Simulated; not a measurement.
GeAs: changes ranked by their effect on the pressure

```xyz
2
Lattice="-1.8575 1.8575 2.9160 1.8575 -1.8575 2.9160 1.8575 1.8575 -2.9160" Properties=species:S:1:pos:R:3 pbc="T T T"
Ge    0.0000    0.0000    0.0000
As    0.0000    0.0000    2.4144
```

Atom numbers follow the list: Ge1, As2.

The cell comes from COD entry 1528444, which wasn't checked; take it as a given geometry.

Level of theory: DFT, PBE, all-electron LAPW, scalar-relativistic.

The runs use a Γ-centred 14×14×14 k mesh, Fermi–Dirac smearing of 0.05 eV, basis error target 0.5 meV/atom, no spin polarisation.

In this reference run the pressure is 3.6 GPa (positive in compression). Each change below is made alone, on the same k mesh, with fractional coordinates held unless an atom is moved; x, y and z are the Cartesian axes.

Problem. One change shifts the pressure by -1.9 GPa. Which?
A. functional r2scan
B. volume scaled by 0.975
C. volume scaled by 1.025
D. functional lda
E. z strained by -1 % at fixed volume
F. functional pbesol

Solution. C. The others give: z strained by -1 % at fixed volume, +0.1 GPa; functional r2scan, -2.4 GPa; functional lda, -5.4 GPa; volume scaled by 0.975, +2.2 GPa; functional pbesol, -3.6 GPa.

Cost: 7 timed runs behind this (inputs of 2 atoms) needed 2.3 to 2.7 min of wall time each (median 2.4 min), on one thread of AMD EPYC 7R43 (Zen 3) or Arm Neoverse V1. Launch command: `dft run input.yaml --threads 1 --pin off --max-ram 2048MiB --backend cpu --events-out ev --progress --plain --runs-dir out`. The hosts were shared with other jobs. The program was a development build.
